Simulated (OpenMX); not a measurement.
## MnPd in OpenMX: the effect of starting spin order

MnPd:

```xyz
2
Lattice="2.8770 0.0000 0.0000 0.0000 2.8770 0.0000 0.0000 0.0000 3.5850" Properties=species:S:1:pos:R:3 pbc="T T T"
Pd    1.4385    1.4385    1.7925
Mn    0.0000    0.0000    0.0000
```

Alike in all runs:

- Program: OpenMX 3.8.5
- Task: single point
- Functional: PBE
- Potentials or basis: OpenMX 2013 PBE set, Pd7.0-s3p2d2, Mn6.0-s3p2d2, grid cutoff 400 Ry
- k mesh: 7 × 7 × 7
- Occupations: fermi-dirac, width 0.05 eV

Task: One run gave: energy over the lowest run 737.8 meV/atom; pressure -15.9 GPa; final net moment 0.00 μB; final largest site moment 0.00 μB. Which starting spin order did it use?
A. fm
B. ferromagnetic start, larger moments
C. nm

Result: C.

| starting spin order | spin | starting moments | energy over the lowest run (meV/atom) | pressure (GPa) | final net moment (μB) | final largest site moment (μB) |
| --- | --- | --- | --- | --- | --- | --- |
| fm | collinear spin, ferromagnetic start | [0.0, 4.0] μB | 0.0 | 6.2 | 4.43 | 4.25 |
| ferromagnetic start, larger moments | collinear spin, ferromagnetic start | [0.0, 5.5] μB | 0.0 | 6.2 | 4.43 | 4.25 |
| nm | collinear spin, zero start | [0.0, 0.0] μB | 737.8 | -15.9 | 0.00 | 0.00 |

Caveats: the basis of atomic orbitals isn't converged, which shifts pressures, moduli and gaps.

Cost: 3 timed runs behind this (PBE single point; inputs of 2 atoms) took 3.9 to 4.2 min of wall time each, on one thread of Intel Xeon Platinum 8488C (Sapphire Rapids). Launch command: `openmx MnPd.dat -nt 1 > MnPd.std`. The hosts were shared, so the times are rough.
